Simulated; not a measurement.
RbAuC$_{2}$ under strains and displacements

These are results of DFT PBEsol, scalar-relativistic, plane waves, PAW, not measurements.

Cutoff 420 eV; k points 6×6×6 on the computed 4-atom cell (Γ-centred); Gaussian smearing, width 0.02 eV; no spin polarisation.

Reference cell:

```yaml
crystal:
  lattice:
    - [4.58104, 0.00000, 0.00000]
    - [0.00000, 4.58104, 0.00000]
    - [0.00000, 0.00000, 5.24153]
  atoms:
    - { symbol: Rb, position: [0.50000, 0.50000, 0.50000] }
    - { symbol: C, position: [0.00000, 0.00000, 0.61914] }
    - { symbol: C, position: [0.00000, 0.00000, 0.38086] }
    - { symbol: Au, position: [0.00000, 0.00000, 0.00000] }
```

Each variant moves atoms of this cell by the vectors given, if any (Å), and then applies a symmetric strain (tensor components, Cartesian axes). The reference cell isn't relaxed at this level. Energies are per atom at zero smearing, counted from the lowest variant. Pressure is positive in compression.

1. strain (xx yy zz yz xz xy, %) 0.58 0.58 3.58 0.00 0.00 0.00; moves: C2 (0.000, 0.000, 0.354); C3 (0.000, 0.000, -0.354)
2. strain (xx yy zz yz xz xy, %) -3.85 -3.85 5.15 0.00 0.00 0.00; moves: C2 (0.000, 0.000, 0.354); C3 (0.000, 0.000, -0.354)
3. strain (xx yy zz yz xz xy, %) 1.75 0.90 10.32 0.00 0.00 -0.95; moves: Rb1 (0.000, 0.000, 0.025); C2 (0.000, 0.000, -0.080); C3 (0.000, 0.000, -0.027); Au4 (0.000, 0.000, 0.082)
4. strain (xx yy zz yz xz xy, %) 1.71 1.71 -4.29 0.00 0.00 0.00; moves: C2 (0.000, 0.000, 0.085); C3 (0.000, 0.000, -0.085)

| variant | ΔE (meV/atom) | P (GPa) | largest force (eV/Å) | gap on mesh (eV) | space group |
| --- | --- | --- | --- | --- | --- |
| 1 | ? | ? | ? | ? | ? |
| 2 | 1479.8 | 1.85 | 8.64 | 0.04 | P4/mmm |
| 3 | 106.0 | -8.67 | 2.93 | 2.61 | P2 |
| 4 | 0.0 | 1.96 | 9.30 | 0.91 | P4/mmm |

Problem. Give the withheld rows.

Solution.
```
variant  ΔE (meV/atom) P (GPa) largest force (eV/Å) gap on mesh (eV) space group
      1         1512.2     3.31                 10.23              0.15       P4/mmm
```

Spin-orbit coupling is left out, which matters for the bands of heavy elements.

Timing: 4 timed runs behind this (PBEsol single point; inputs of 4 atoms) needed 10 to 34 s of wall time each, on one thread (processor not recorded). Launch command: `dft run input.yaml --threads 1 --pin off --max-ram 1331MiB --backend cpu --events-out ev --progress --plain --runs-dir out`. The program was a development build.
